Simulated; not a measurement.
## Infrared modes and screening in Na2HgO2 (I4/mmm)

Perturbation theory with PBEsol in a plane-wave code on the PBEsol cell, ground state and force constants on an 8×8×8 mesh. (Simulation; spin polarisation is off.)

It is tetragonal, I4/mmm (No. 139); conventional cell a = 3.399 Å, c = 13.276 Å, 15.34 Å³ an atom. Na is surrounded by 5 O at 2.33–2.43 Å; Hg is surrounded by 2 O at 1.97 Å; O is surrounded by 1 Hg at 1.97 Å and 5 Na at 2.33–2.43 Å.

```
Na Hg O
1.0
    -1.69960    1.69960    6.63778
     1.69960   -1.69960    6.63778
     1.69960    1.69960   -6.63778
Na Hg O
2 1 2
Direct
  0.32388 0.32388 0.00000
  0.67612 0.67612 0.00000
  0.00000 0.00000 0.00000
  0.14840 0.14840 0.00000
  0.85160 0.85160 0.00000
```

Optical modes without the longitudinal term:

| ω (cm⁻¹) | degeneracy | IR intensity, summed over the level ((D/Å)²/amu) |
| --- | --- | --- |
| 108 | 2 | 0.00 |
| 118 | 2 | 0.45 |
| 202 | 1 | 3.88 |
| 225 | 2 | 0.00 |
| 227 | 1 | 0.00 |
| 253 | 2 | 11.37 |
| 609 | 1 | 16.47 |
| 625 | 1 | 0.00 |

The zone-centre optical frequencies run from 108 to 625 cm⁻¹, none imaginary (the rest of the zone wasn't tested). With the long-range field the highest mode reaches 698 cm⁻¹. Of the real levels 4 are infrared active, the strongest at 609 cm⁻¹.

The electronic dielectric tensor ε∞ is 3.43 along x and y, 4.17 along z. With the ions relaxed, ε⁰ is 6.4 along x and y, 8.0 along z. Born charges, averaged over directions: Na +1.13, Hg +0.83, O -1.55 e. The program notes that the ground state's band table doesn't vouch for all the bands that the response reads.

For comparison, on the r2SCAN cell the mean ε∞ is 3.45 with r2SCAN (ground state on 8×8×8; least gap 2.10 eV), 3.65 with PBE (ground state on 8×8×8; least gap 1.83 eV).

Spin-orbit coupling is left out; in compounds of Pb, Bi, Tl or Hg it can lower a gap by up to about 1 eV, split its edges or invert the bands.
